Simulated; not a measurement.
**NbRu: what symmetry allows forces and stress to be**

```xyz
2
Lattice="3.0000 0.0000 0.0000 0.0000 3.0000 0.0000 0.0000 0.0000 3.3800" Properties=species:S:1:pos:R:3 pbc="T T T"
Nb    0.0000    0.0000    0.0000
Ru    1.5000    1.5000    1.8400
```

These are results of DFT PBE, scalar-relativistic, plane waves, PAW, not measurements.

Settings: cutoff 420 eV, Γ-centred mesh 12×12×12 on the computed 2-atom cell, Gaussian smearing of 0.10 eV; no spin polarisation.

This distorted cell has space group P4mm, with 8 operations.

Problem. Without a calculation: in which directions can each atom feel a force?

Solution. A force must be left unchanged by every operation that keeps its atom in place, so it lies in the space that those operations leave fixed. Atoms that the group maps onto each other feel forces of one size.
```csv
atom,site symmetry,operations at the site,equivalent to atom,allowed force (Cartesian)
Nb1,4mm,8,1,"along (0.00, 0.00, 1.00)"
Ru2,4mm,8,2,"along (0.00, 0.00, 1.00)"
```

That leaves 2 independent force components of 6, tied by 1 condition that the forces sum to zero, so 1 remains. A relaxation in this cell that keeps the symmetry moves the atoms in these directions alone.

Problem. And the stress tensor?

Solution. It must be invariant under the point group, which leaves 2 independent components: yz, xz, xy vanish; xx = yy.

Problem. Do the computed values obey this?

Solution. Yes. Forces (eV/Å):
```
Nb1  0.000  0.000  0.847
Ru2  0.000  0.000 -0.847
```

Stress (GPa, compression positive, xx yy zz yz xz xy): 15.11 15.11 13.93 0.00 0.00 0.00. The program imposes the same operations on density, forces and stress, so this confirms the analysis and is no independent test of the calculation.

Timing: the PBE single point behind this (2 atoms in its input) took 16 s (wall time) on one thread (processor not recorded). The program was a development build.
